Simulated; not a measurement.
# Ti2AlC: convergence and cost

An exercise on one series of results from a longer session: the logs are not shown, and one member is left open.

Method: DFT PBE, scalar-relativistic, plane waves, PAW.

**The system as given**

The structure is hexagonal, space group P6_3/mmc (No. 194). Conventional cell: a = 3.057 Å, b = 3.057 Å, c = 13.686 Å, α = 90.00°, β = 90.00°, γ = 120.00°. Ti (site symmetry 3m) has 3 C at 2.11 Å as nearest neighbours. Around Al (site symmetry -6m2) lie 6 Ti at 2.88 Å and 6 Al at 3.06 Å. C (site symmetry -3m) is surrounded by 6 Ti at 2.11 Å.

Structure file:

```xyz
8
Lattice="3.0574 0.0000 0.0000 -1.5287 2.6478 0.0000 0.0000 0.0000 13.6860" Properties=species:S:1:pos:R:3 pbc="T T T"
Ti    0.0000    1.7652    1.1498
Ti    1.5287    0.8826    7.9928
Ti    1.5287    0.8826   12.5362
Ti    0.0000    1.7652    5.6932
Al    0.0000    1.7652   10.2645
Al    1.5287    0.8826    3.4215
C     0.0000    0.0000    0.0000
C     0.0000    0.0000    6.8430
```

The structure comes from the Materials Project (structure only); it is used as listed.

**The base run, which the others are set against**

File input.yaml:

```yaml
crystal:
  lattice:
    - [3.0574483753, 0.0, 0.0]
    - [-1.5287241876, 2.6478279638, 0.0]
    - [0.0, 0.0, 13.68598019]
  atoms:
    - { symbol: Ti, position: [0.33333333, 0.66666667, 0.08401311] }
    - { symbol: Ti, position: [0.66666667, 0.33333333, 0.58401311] }
    - { symbol: Ti, position: [0.66666667, 0.33333333, 0.91598689] }
    - { symbol: Ti, position: [0.33333333, 0.66666667, 0.41598689] }
    - { symbol: Al, position: [0.33333333, 0.66666667, 0.75] }
    - { symbol: Al, position: [0.66666667, 0.33333333, 0.25] }
    - { symbol: C, position: [0.0, 0.0, 0.0] }
    - { symbol: C, position: [0.0, 0.0, 0.5] }
basis:
  ecutwfc: 420
kpoints:
  mp_grid: { grid: [12, 12, 4] }
hamiltonian:
  xc: pbe
scf:
  occupations: { method: gaussian, width: 0.1 }
output:
  forces: true
  stress: true
  eigenvalues: true
  populations: true
```

It was run beforehand and gave: -1447.6589 eV/atom at zero smearing, pressure 1.09 GPa, largest force 0.136 eV/Å, no gap on the mesh, in 6 SCF cycles and 12 s.

Set-up of the first run:

File input.yaml:

```yaml
crystal:
  lattice:
    - [3.0574483753, 0.0, 0.0]
    - [-1.5287241876, 2.6478279638, 0.0]
    - [0.0, 0.0, 13.68598019]
  atoms:
    - { symbol: Ti, position: [0.3333333333, 0.6666666667, 0.08401311] }
    - { symbol: Ti, position: [0.6666666667, 0.3333333333, 0.58401311] }
    - { symbol: Ti, position: [0.6666666667, 0.3333333333, 0.91598689] }
    - { symbol: Ti, position: [0.3333333333, 0.6666666667, 0.41598689] }
    - { symbol: Al, position: [0.3333333333, 0.6666666667, 0.75] }
    - { symbol: Al, position: [0.6666666667, 0.3333333333, 0.25] }
    - { symbol: C, position: [0.0, 0.0, 0.0] }
    - { symbol: C, position: [0.0, 0.0, 0.5] }
basis:
  ecutwfc: 250
kpoints:
  mp_grid: { grid: [12, 12, 4] }
hamiltonian:
  xc: pbe
scf:
  occupations: { method: gaussian, width: 0.1 }
output:
  forces: true
  stress: true
  eigenvalues: true
relax:
  adjacent_minimum: "off"
  f_tol: 0.01
  max_steps: 60
  cell: { stress_tol: 0.05 }
```

Run with:

```
dft run input.yaml --threads 2 --pin off --max-ram 5120MiB --backend cpu --events-out ev --progress --plain --runs-dir out
```

Among the steps run: Relaxing with cutoff 250 eV; Relaxing with cutoff 300 eV; Relaxation, cutoff: 350 eV; Relaxing with cutoff 520 eV.

One table of the session follows, with a row left open; its other results are not shown here.

It belongs to the step «What the cutoff of a full relaxation changes». 

| cutoff | a (Å) | volume (Å³/atom) |
| --- | --- | --- |
| 250 | 3.050 | 13.86 |
| 300 | 3.071 | 14.02 |
| 350 | ? | ? |
| 420 | 3.066 | 13.99 |
| 520 | 3.066 | 13.99 |

Estimate the missing values for cutoff = 350.

Worked estimate for «a (Å)». A straight line through the neighbours (300, 3.071) and (420, 3.066) gives 3.071 + (3.066 − 3.071) × (350 − 300) / (420 − 300) = 3.069; a parabola fitted to 4 rows on both sides gives 3.069.

The run gave: a (Å): 3.067; volume (Å³/atom): 14.00. In «a (Å)» the line misses by +0.002 and the parabola by +0.002. Between these rows the values bend or scatter more than so simple an estimate can follow.

Limits of these values: Warnings in the runs' records: cutoff below recommended.

Wall time of the runs with 8 atoms in the input, where recorded: PBE single point, 7.8 s on 2 threads of Intel Xeon at 2.7 GHz; PBE cell relaxation (4 runs), 62 to 85 s each on 2 threads of AMD EPYC (Zen 3). The times give a sense of scale, and aren't a controlled comparison. The hosts were shared, so the times are rough. The program was a development build.
